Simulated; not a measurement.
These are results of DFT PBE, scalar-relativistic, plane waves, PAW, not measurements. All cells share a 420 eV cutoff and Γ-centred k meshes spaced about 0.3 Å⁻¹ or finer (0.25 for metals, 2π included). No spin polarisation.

A is a structure of Mg₂Ge on record, a cell as deposited in COD. B is the lowest cell that a search over 34 trial structures found without seeing A, relaxed at this level.

A.

Space group Fm-3m (No. 225). a = 6.378 Å, b = 6.378 Å, c = 6.378 Å, α = 90.00°, β = 90.00°, γ = 90.00°
```csv
atom,site,symmetry,x,y,z
Mg,8c,-43m,0.2500,0.7500,0.7500
Ge,4a,m-3m,0.0000,0.0000,0.0000
```

B.

Space group Fm-3m (No. 225). a = 6.422 Å, b = 6.422 Å, c = 6.422 Å, α = 90.00°, β = 90.00°, γ = 90.00°
| atom | site | symmetry | x | y | z |
| --- | --- | --- | --- | --- | --- |
| Mg | 8c | -43m | 0.2500 | 0.7500 | 0.7500 |
| Ge | 4b | m-3m | 0.5000 | 0.0000 | 0.0000 |

**Question.** Did the search find A's structure, and how do the energies compare once A is relaxed?

**Answer.** A relaxes into the same structure; its volume changes by 2.1 % to 22.07 Å³/atom. The two are level, and the search found it.

Some structure types and database cells were kept out of the candidates from the start, so a known form may be missing.

Cost: 3 of the runs behind this (PBE cell relaxation; inputs of 3 atoms) needed 21 to 26 s of wall time each, on one thread of Intel Xeon at 2.5 GHz (Skylake/Cascade Lake). Launch command: `dft run input.yaml --threads 1 --pin off --max-ram 2560MiB --backend cpu --events-out ev --progress --plain --runs-dir out`. The hosts were shared, and the program was a development build.
